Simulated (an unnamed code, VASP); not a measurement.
**GaSb: VASP and the unnamed code over several settings**

```xyz
2
Lattice="0.0000 2.9966 2.9966 2.9966 0.0000 2.9966 2.9966 2.9966 0.0000" Properties=species:S:1:pos:R:3 pbc="T T T"
Sb    4.4948    4.4948    4.4948
Ga    0.0000    0.0000    0.0000
```

Single points on this cell with VASP 6.6.1 and the unnamed code. Each row is one pair of runs. Alike in all rows: spin: off; k mesh: 8 × 8 × 8; smearing: fermi-dirac, width 0.05 eV; VASP's potentials, cutoff: VASP PAW PBE potentials, release 64 (Sb, Ga_d), 520 eV.

| level | unnamed code's potentials, cutoff | gap on the k mesh at the Fermi level (eV), VASP | gap on the k mesh at the Fermi level (eV), the unnamed code | least direct gap on the mesh (eV), VASP | least direct gap on the mesh (eV), the unnamed code | pressure (GPa), VASP | pressure (GPa), the unnamed code |
| --- | --- | --- | --- | --- | --- | --- | --- |
| RPBE | unnamed-code PAW, 420 eV | 0.58 | 0.58 | 0.58 | 0.58 | 8.1 | 8.0 |
| revPBE+D3(BJ) | unnamed-code PAW, 420 eV | 0.56 | 0.56 | 0.56 | 0.56 | 3.3 | 3.2 |
| BLYP+D4 | unnamed-code PAW, 420 eV | 0.34 | 0.28 | 0.34 | 0.28 | 4.3 | 4.0 |
| r2SCAN+rVV10 | unnamed-code PAW, 500 eV | 0.81 | 0.82 | 0.93 | 0.94 | 3.8 | 3.5 |
| r2SCAN | unnamed-code PAW, 500 eV | 0.83 | 0.85 | 0.93 | 0.95 | 4.4 | 4.3 |
| RPBE+D3(BJ) | unnamed-code PAW, 420 eV | 0.58 | 0.58 | 0.58 | 0.58 | -2.7 | -2.8 |
| revPBE+D4 | unnamed-code PAW, 420 eV | 0.56 | 0.56 | 0.56 | 0.56 | 3.1 | 3.0 |

Gap on the k mesh at the fermi level (eV): the two programs differ by at most 0.057; least direct gap on the mesh (eV): the two programs differ by at most 0.057; pressure (GPa): the two programs differ by at most 0.31.

Caveats: spin-orbit coupling is left out, which moves the levels of the heavy elements; the PAW data sets were made with another functional, which shifts forces and pressure a little (VASP); the PAW data sets come from PBE, with cores solved anew for the run's functional, which leaves a small shift of forces and pressure (unnamed code).

Wall times: RPBE+D3(BJ) single point in the unnamed code, 1.7 s on 2 threads; BLYP+D4 single point in the unnamed code, 2.4 s on 2 threads. Between them, the runs used 1 to 2 threads of various AMD EPYC, Arm Neoverse and Intel Xeon processors. The times give a sense of scale, and aren't a controlled comparison. The hosts were shared with other jobs. The unnamed code was a development build.
